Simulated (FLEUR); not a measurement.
# CaF3 (I4/mmm) in FLEUR: further runs, part 2 of 2

FLEUR MaX-R8.1 (later development tree). Earlier steps stand in the parts before.

### Step 3. Equation of state, r2SCAN, 10.93 Å³/atom (volume scaled by 0.94)

Changes to inp.xml since step 2:

```diff
@@ -27,3 +27,3 @@
       <xi:include xmlns:xi="http://www.w3.org/2001/XInclude" href="sym.xml"> </xi:include>
-      <bulkLattice scale="1.0">
+      <bulkLattice scale="0.9795861087">
          <bravaisMatrix>
@@ -37,3 +37,3 @@
       <species name="Calcium (Ca)" element="Ca" atomicNumber="20">
-         <mtSphere radius="2.47" gridPoints="817" logIncrement="0.015"/>
+         <mtSphere radius="2.4" gridPoints="817" logIncrement="0.015"/>
          <atomicCutoffs lmax="10" lnonsphr="10"/>
@@ -51,3 +51,3 @@
       <species name="Fluorine (F)" element="F" atomicNumber="9">
-         <mtSphere radius="1.89" gridPoints="625" logIncrement="0.017"/>
+         <mtSphere radius="1.83" gridPoints="625" logIncrement="0.017"/>
          <atomicCutoffs lmax="8" lnonsphr="8"/>
```

Potentials or basis: all-electron, FLAPW.

The run is started by

```
inpgen -f crystal.txt -profile fastHighL
# inp.xml edited to the form shown
fleur_MPI
```

The program printed:

```text
Welcome to FLEUR        (www.flapw.de)
      MaX-Release 8.1          (www.max-centre.eu)
 func_ids         498         497         498         497
 MetaGGA potential functional detected - V_tau will be computed
 Auxiliary Potential for radial basis: exchange=         117  correlation=         130
The functional 'Re-regularized SCAN exchange by Furness et al' is an exchange functional, it belongs to the 'MGGA' family and is defined in the reference(s):
[1] J. W. Furness, A. D. Kaplan, J. Ning, J. P. Perdew, and J. Sun.,  J. Phys. Chem. Lett. 11, 8208-8215 (2020)
[2] J. W. Furness, A. D. Kaplan, J. Ning, J. P. Perdew, and J. Sun.,  J. Phys. Chem. Lett. 11, 9248-9248 (2020)
The functional 'Re-regularized SCAN correlation by Furness et al' is a correlation functional, it belongs to the 'MGGA' family and is defined in the reference(s):
[1] J. W. Furness, A. D. Kaplan, J. Ning, J. P. Perdew, and J. Sun.,  J. Phys. Chem. Lett. 11, 8208-8215 (2020)
[2] J. W. Furness, A. D. Kaplan, J. Ning, J. P. Perdew, and J. Sun.,  J. Phys. Chem. Lett. 11, 9248-9248 (2020)
 Using same functional for VXC and EXC

 ========== k-point set info ==========
 Selected k-point list: default-1
 k-point list type: mesh
 10 x 10 x 10
 Number of k points: 102

 ------------Calculation Setup---------------------------
 Number of MPI-tasks      :            1
 Number of PE/node        :            1
 Number of OMP-threads    :            1
 Most efficient MPI parallelization for:
           1           2           3           6          17          34          51         102
 Additional eigenvalue parallelization possible
 Number of basis functions:          504
 Approximate size of matrices (H+S) per k-point:         0.004 GB
 --------------------------------------------------------
The functional 'Hammer, Hansen, and Norskov' is an exchange functional, it belongs to the 'GGA' family and is defined in the reference(s):
[1] B. Hammer, L. B. Hansen, and J. K. Nørskov.,  Phys. Rev. B 59, 7413 (1999)
The functional 'Perdew, Burke & Ernzerhof' is a correlation functional, it belongs to the 'GGA' family and is defined in the reference(s):
[1] J. P. Perdew, K. Burke, and M. Ernzerhof.,  Phys. Rev. Lett. 77, 3865 (1996)
[2] J. P. Perdew, K. Burke, and M. Ernzerhof.,  Phys. Rev. Lett. 78, 1396 (1997)
 Using same functional for VXC and EXC
 Using auxiliary GGA potential for the first iteration of MetaGGA calculation.
 Reset of history
 Reset of history
 Iteration:     1   Distance:      22.10783645 me/bohr^3
The functional 'Hammer, Hansen, and Norskov' is an exchange functional, it belongs to the 'GGA' family and is defined in the reference(s):
[1] B. Hammer, L. B. Hansen, and J. K. Nørskov.,  Phys. Rev. B 59, 7413 (1999)
The functional 'Perdew, Burke & Ernzerhof' is a correlation functional, it belongs to the 'GGA' family and is defined in the reference(s):
[1] J. P. Perdew, K. Burke, and M. Ernzerhof.,  Phys. Rev. Lett. 77, 3865 (1996)
[2] J. P. Perdew, K. Burke, and M. Ernzerhof.,  Phys. Rev. Lett. 78, 1396 (1997)
 Using same functional for VXC and EXC
 Iteration:     2   Distance:      19.42998685 me/bohr^3
The functional 'Hammer, Hansen, and Norskov' is an exchange functional, it belongs to the 'GGA' family and is defined in the reference(s):
[1] B. Hammer, L. B. Hansen, and J. K. Nørskov.,  Phys. Rev. B 59, 7413 (1999)
The functional 'Perdew, Burke & Ernzerhof' is a correlation functional, it belongs to the 'GGA' family and is defined in the reference(s):
[1] J. P. Perdew, K. Burke, and M. Ernzerhof.,  Phys. Rev. Lett. 77, 3865 (1996)
[2] J. P. Perdew, K. Burke, and M. Ernzerhof.,  Phys. Rev. Lett. 78, 1396 (1997)
 Using same functional for VXC and EXC
 Iteration:     3   Distance:      16.99608947 me/bohr^3
The functional 'Hammer, Hansen, and Norskov' is an exchange functional, it belongs to the 'GGA' family and is defined in the reference(s):
[1] B. Hammer, L. B. Hansen, and J. K. Nørskov.,  Phys. Rev. B 59, 7413 (1999)
The functional 'Perdew, Burke & Ernzerhof' is a correlation functional, it belongs to the 'GGA' family and is defined in the reference(s):
[1] J. P. Perdew, K. Burke, and M. Ernzerhof.,  Phys. Rev. Lett. 77, 3865 (1996)
[2] J. P. Perdew, K. Burke, and M. Ernzerhof.,  Phys. Rev. Lett. 78, 1396 (1997)
 Using same functional for VXC and EXC
 Iteration:     4   Distance:      11.29667005 me/bohr^3
The functional 'Hammer, Hansen, and Norskov' is an exchange functional, it belongs to the 'GGA' family and is defined in the reference(s):
[1] B. Hammer, L. B. Hansen, and J. K. Nørskov.,  Phys. Rev. B 59, 7413 (1999)
The functional 'Perdew, Burke & Ernzerhof' is a correlation functional, it belongs to the 'GGA' family and is defined in the reference(s):
[1] J. P. Perdew, K. Burke, and M. Ernzerhof.,  Phys. Rev. Lett. 77, 3865 (1996)
[2] J. P. Perdew, K. Burke, and M. Ernzerhof.,  Phys. Rev. Lett. 78, 1396 (1997)
 Using same functional for VXC and EXC
 Iteration:     5   Distance:       9.37320309 me/bohr^3
The functional 'Hammer, Hansen, and Norskov' is an exchange functional, it belongs to the 'GGA' family and is defined in the reference(s):
[... 74 lines left out ...]
 Using same functional for VXC and EXC
 Iteration:    16   Distance:       0.00468795 me/bohr^3
The functional 'Hammer, Hansen, and Norskov' is an exchange functional, it belongs to the 'GGA' family and is defined in the reference(s):
[1] B. Hammer, L. B. Hansen, and J. K. Nørskov.,  Phys. Rev. B 59, 7413 (1999)
The functional 'Perdew, Burke & Ernzerhof' is a correlation functional, it belongs to the 'GGA' family and is defined in the reference(s):
[1] J. P. Perdew, K. Burke, and M. Ernzerhof.,  Phys. Rev. Lett. 77, 3865 (1996)
[2] J. P. Perdew, K. Burke, and M. Ernzerhof.,  Phys. Rev. Lett. 78, 1396 (1997)
 Using same functional for VXC and EXC
 Iteration:    17   Distance:       0.00016208 me/bohr^3
The functional 'Hammer, Hansen, and Norskov' is an exchange functional, it belongs to the 'GGA' family and is defined in the reference(s):
[1] B. Hammer, L. B. Hansen, and J. K. Nørskov.,  Phys. Rev. B 59, 7413 (1999)
The functional 'Perdew, Burke & Ernzerhof' is a correlation functional, it belongs to the 'GGA' family and is defined in the reference(s):
[1] J. P. Perdew, K. Burke, and M. Ernzerhof.,  Phys. Rev. Lett. 77, 3865 (1996)
[2] J. P. Perdew, K. Burke, and M. Ernzerhof.,  Phys. Rev. Lett. 78, 1396 (1997)
 Using same functional for VXC and EXC
 Iteration:    18   Distance:       0.00015443 me/bohr^3
The functional 'Hammer, Hansen, and Norskov' is an exchange functional, it belongs to the 'GGA' family and is defined in the reference(s):
[1] B. Hammer, L. B. Hansen, and J. K. Nørskov.,  Phys. Rev. B 59, 7413 (1999)
The functional 'Perdew, Burke & Ernzerhof' is a correlation functional, it belongs to the 'GGA' family and is defined in the reference(s):
[1] J. P. Perdew, K. Burke, and M. Ernzerhof.,  Phys. Rev. Lett. 77, 3865 (1996)
[2] J. P. Perdew, K. Burke, and M. Ernzerhof.,  Phys. Rev. Lett. 78, 1396 (1997)
 Using same functional for VXC and EXC
 Iteration:    19   Distance:       0.00002658 me/bohr^3

 ********************************************************************
 Run finished successfully
 Stop message:
   all done
 ********************************************************************
```

Wall time 2.7 min (1 thread of Arm Neoverse V2, shared host); peak memory 0.11 GiB.

Results:

| Quantity | Value |
| --- | --- |
| Free energy | -26681.9032 eV |
| Band gap on the k mesh | none (metal or under the smearing width) |
| Valence electrons inside the program's atomic spheres | Ca 8.09; F 6.59, 6.70 (radii Ca 2.4, F 1.83 bohr) |

Caveat: the meta-GGA is that of a development version, with a GGA for the radial functions and cores and without core tails; an odd number of electrons without spin polarisation forces a metal; a magnetic or distorted state may lie lower.

### Step 4. Equation of state, r2SCAN, 11.16 Å³/atom (volume scaled by 0.96)

Changes to inp.xml since step 3:

```diff
@@ -27,3 +27,3 @@
       <xi:include xmlns:xi="http://www.w3.org/2001/XInclude" href="sym.xml"> </xi:include>
-      <bulkLattice scale="0.9795861087">
+      <bulkLattice scale="0.9864848297">
          <bravaisMatrix>
```

The run is started by

```
inpgen -f crystal.txt -profile fastHighL
# inp.xml edited to the form shown
fleur_MPI
```

Run time: 3 min. Hardware: 1 thread of Arm Neoverse V2, shared host; peak memory 0.11 GiB.

It converged, with:

```yaml
Free_energy: -26681.9096 eV
Band_gap_on_the_k_mesh: none (metal or under the smearing width)
Valence_electrons_inside_the_program's_atomic_spheres: Ca 8.08; F 6.59, 6.69 (radii Ca 2.4, F 1.83 bohr)
```

Caveat: the meta-GGA is that of a development version, with a GGA for the radial functions and cores and without core tails; an odd number of electrons without spin polarisation forces a metal; a magnetic or distorted state may lie lower.

### Step 5. Equation of state, r2SCAN, 11.63 Å³/atom

Changes to inp.xml since step 4:

```diff
@@ -27,3 +27,3 @@
       <xi:include xmlns:xi="http://www.w3.org/2001/XInclude" href="sym.xml"> </xi:include>
-      <bulkLattice scale="0.9864848297">
+      <bulkLattice scale="1.0000000000">
          <bravaisMatrix>
```

The run is started by

```
inpgen -f crystal.txt -profile fastHighL
# inp.xml edited to the form shown
fleur_MPI
```

It took 2.9 min on 1 thread of Arm Neoverse V2, shared host; peak memory 0.11 GiB.

The run converged. Its results:

- Free energy: -26681.8913 eV
- Band gap on the k mesh: none (metal or under the smearing width)
- Valence electrons inside the program's atomic spheres: Ca 8.05; F 6.58, 6.68 (radii Ca 2.4, F 1.83 bohr)

Caveat: the meta-GGA is that of a development version, with a GGA for the radial functions and cores and without core tails; an odd number of electrons without spin polarisation forces a metal; a magnetic or distorted state may lie lower.

### Step 6. Equation of state, r2SCAN, 12.09 Å³/atom (volume scaled by 1.04)

Changes to inp.xml since step 5:

```diff
@@ -27,3 +27,3 @@
       <xi:include xmlns:xi="http://www.w3.org/2001/XInclude" href="sym.xml"> </xi:include>
-      <bulkLattice scale="1.0000000000">
+      <bulkLattice scale="1.0131594038">
          <bravaisMatrix>
```

Potentials or basis: all-electron, FLAPW.

The run is started by

```
inpgen -f crystal.txt -profile fastHighL
# inp.xml edited to the form shown
fleur_MPI
```

Run time: 2.9 min. Hardware: 1 thread of Arm Neoverse V2, shared host; peak memory 0.11 GiB.

Results (log left out):

| Property | Result |
| --- | --- |
| Free energy | -26681.8395 eV |
| Band gap on the k mesh | none (metal or under the smearing width) |
| Valence electrons inside the program's atomic spheres | Ca 8.03; F 6.57, 6.67 (radii Ca 2.4, F 1.83 bohr) |

Caveat: the meta-GGA is that of a development version, with a GGA for the radial functions and cores and without core tails; an odd number of electrons without spin polarisation forces a metal; a magnetic or distorted state may lie lower.

### Step 7. Equation of state, r2SCAN, 12.32 Å³/atom (volume scaled by 1.06)

Changes to inp.xml since step 6:

```diff
@@ -27,3 +27,3 @@
       <xi:include xmlns:xi="http://www.w3.org/2001/XInclude" href="sym.xml"> </xi:include>
-      <bulkLattice scale="1.0131594038">
+      <bulkLattice scale="1.0196128224">
          <bravaisMatrix>
```

The run is started by

```
inpgen -f crystal.txt -profile fastHighL
# inp.xml edited to the form shown
fleur_MPI
```

Wall time 3.3 min (1 thread of Arm Neoverse V2, shared host); peak memory 0.11 GiB.

The run converged. Its results:

```yaml
Free_energy: -26681.8029 eV
Band_gap_on_the_k_mesh: none (metal or under the smearing width)
Valence_electrons_inside_the_program's_atomic_spheres: Ca 8.02; F 6.57, 6.67 (radii Ca 2.4, F 1.83 bohr)
```

Caveat: the meta-GGA is that of a development version, with a GGA for the radial functions and cores and without core tails; an odd number of electrons without spin polarisation forces a metal; a magnetic or distorted state may lie lower.

### Step 8. Equation of state, r2SCAN

This step only gathers the single runs of the series.

What came out:

| Property | Result |
| --- | --- |
| Equilibrium volume | 11.18 Å³/atom |
| Bulk modulus at fixed shape and positions | 87 GPa |

Energy against volume, from the lowest point:
```tsv
volume (Å³/atom)	energy (meV/atom)
10.929	1.59
11.162	0.00
11.627	4.57
12.092	17.52
12.324	26.66
```

Caveat: the meta-GGA is that of a development version, with a GGA for the radial functions and cores and without core tails; the cell was scaled at fixed shape and fractional positions, which overstates the stiffness of a crystal with free parameters, most of all of layers and chains.
